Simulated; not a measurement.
Geometry optimisation: input, command and trajectory.

```yaml
crystal:
  lattice:
    - [1.64100443, -2.31804545, 0.0]
    - [1.64100443, 2.31804545, 0.0]
    - [0.0, 0.0, 4.64594597]
  atoms:
    - { symbol: Ti, position: [0.5, 0.5, 0.5] }
    - { symbol: Nb, position: [0.0, 0.0, 0.0] }
basis:
  ecutwfc: 420
kpoints:
  mp_grid: { grid: [14, 14, 8] }
hamiltonian:
  xc: pbe
scf:
  occupations: { method: gaussian, width: 0.1 }
output:
  forces: true
  stress: true
  eigenvalues: true
  write_density: true
  write_potential: true
  elf: true
  volumetric_format: npy
relax:
  adjacent_minimum: "off"
  f_tol: 0.02
  max_steps: 70
  cell: { stress_tol: 0.1 }
```

```bash
dft run input.yaml --threads 2 --pin off --max-ram 5120MiB --backend cpu --events-out ev --progress --plain --runs-dir out
```

All numbers below come from DFT PBE, scalar-relativistic, plane waves, PAW.

Of 5 frames 5 are shown, positions in Å and forces in eV/Å; the SCF threshold varies from step to step. Steps run on the plane waves of an earlier cell, with a Pulay correction in the pressure. The basis is chosen afresh for the last frame, the zero of the energies, and can be on the way; energy and pressure step there, also at an unchanged geometry. The mark taken_back stands on steps that the optimiser undid.

```xyz
2
Lattice="1.6410 -2.3180 0.0000 1.6410 2.3180 0.0000 0.0000 0.0000 4.6459" Properties=species:S:1:pos:R:3:forces:R:3 pbc="T T T" step=1 free_energy_over_end_meV_per_atom=0.20 pressure_GPa=-0.59
Ti    1.6410    0.0000    2.3230    0.0000    0.0000    0.0000
Nb    0.0000    0.0000    0.0000    0.0000    0.0000    0.0000
2
Lattice="1.6290 -2.3125 0.0000 1.6290 2.3125 0.0000 0.0000 0.0000 4.6367" Properties=species:S:1:pos:R:3:forces:R:3 pbc="T T T" step=2 free_energy_over_end_meV_per_atom=0.39 pressure_GPa=1.03 taken_back
Ti    1.6290    0.0000    2.3184    0.0000    0.0000    0.0000
Nb    0.0000    0.0000    0.0000    0.0000    0.0000    0.0000
2
Lattice="1.6352 -2.3173 0.0000 1.6352 2.3173 0.0000 0.0000 0.0000 4.6452" Properties=species:S:1:pos:R:3:forces:R:3 pbc="T T T" step=3 free_energy_over_end_meV_per_atom=0.00 pressure_GPa=-0.03
Ti    1.6352    0.0000    2.3226    0.0000    0.0000    0.0000
Nb    0.0000    0.0000    0.0000    0.0000    0.0000    0.0000
2
Lattice="1.6334 -2.3182 0.0000 1.6334 2.3182 0.0000 0.0000 0.0000 4.6471" Properties=species:S:1:pos:R:3:forces:R:3 pbc="T T T" step=4 free_energy_over_end_meV_per_atom=-0.01 pressure_GPa=0.01
Ti    1.6334    0.0000    2.3236    0.0000    0.0000    0.0000
Nb    0.0000    0.0000    0.0000    0.0000    0.0000    0.0000
2
Lattice="1.6334 -2.3182 0.0000 1.6334 2.3182 0.0000 0.0000 0.0000 4.6471" Properties=species:S:1:pos:R:3:forces:R:3 pbc="T T T" step=5 free_energy_over_end_meV_per_atom=0.00 pressure_GPa=0.01
Ti    1.6334    0.0000    2.3236    0.0000    0.0000    0.0000
Nb    0.0000    0.0000    0.0000    0.0000    0.0000    0.0000
```

It took 20 s on 2 threads of Arm Neoverse V2, on a shared host, peak memory 0.46 GiB.